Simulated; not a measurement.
Space group P-3m1 (No. 164). a = 4.043 Å, b = 4.043 Å, c = 4.905 Å, α = 90.00°, β = 90.00°, γ = 120.00°
```csv
atom,site,symmetry,x,y,z
Al,1a,-3m.,0.0000,0.0000,0.0000
Al,2d,3m.,0.3333,0.6667,0.6476
Ni,2d,3m.,0.3333,0.6667,0.1466
```

Equation of state of this Al$_{3}$Ni$_{2}$ structure (not necessarily the ground state), with shape and atoms relaxed at each volume where symmetry leaves them free. It has no gap at any of these volumes. The calculation used an electronic-structure code, DFT PBE, scalar-relativistic, plane waves, PAW.

Plane waves to 420 eV, a k mesh through Γ of 12×12×8 on the computed 5-atom cell and Gaussian smearing (0.10 eV); no spin polarisation.

```
V (Å³/atom) E − E(largest V) (meV/atom) P (GPa)
     12.220                        55.32    22.27
     12.636                         6.73    15.30
     13.053                       -25.12     9.37
     13.470                       -42.73     4.32
     13.886                       -48.20     0.02
     14.303                       -43.33    -3.65
     14.719                       -29.67    -6.76
     15.275                         0.00   -10.21
```

Problem. Fit a third-order Birch–Murnaghan equation to E(V).

Solution. V0 = 13.89 Å³/atom, B0 = 132 GPa, B0' = 4.3.

Wall time of the runs with 5 atoms in the input, where recorded: PBE fixed-volume relaxation (7 runs), 51 to 65 s each; PBE cell relaxation, 69 s. They ran on one thread of Arm Neoverse V1. The times give a sense of scale, and aren't a controlled comparison. The hosts were shared, and the program was a development build.
